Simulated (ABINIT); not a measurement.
# MnPd in ABINIT: the effect of functional

The system is MnPd.

```
CELL_PARAMETERS angstrom
3.11013 0.00000 0.00000
0.00000 3.11013 0.00000
0.00000 0.00000 3.11013
ATOMIC_POSITIONS crystal
Pd 0.50000 0.50000 0.50000
Mn 0.00000 0.00000 0.00000
```

The cell comes from a database or a generator and needn't be the stable form of this composition.

Alike in all runs:

```yaml
Program: ABINIT 10.8.3 (patched build)
Task: band structure
Potentials_or_basis: JTH PAW PBE v2.0
Cutoff: 844 eV
k_mesh: 7 × 7 × 7
Occupations: fermi-dirac, width 0.05 eV
Spin: collinear spin, ferromagnetic start
Starting_moments: "[0.0, 4.0] μB"
```

| functional | pressure (GPa) |
| --- | --- |
| PBE | 2.0 |
| LDA | -10.7 |
| PBEsol | -5.1 |
| RPBE | ? |
| BLYP | 8.9 |
| AM05 | -5.3 |
| revPBE | 5.1 |

Q: What does the run with functional RPBE give?

A: Pressure 6.3 GPa.

Caveats: the PAW data sets were made with another functional, which shifts forces and pressure a little (some runs).

Timing: 7 timed runs behind this (inputs of 2 atoms) took 3 to 4.1 min of wall time each (median 3.1 min), on one thread of Arm Neoverse V1. The hosts were shared, so the times are rough.
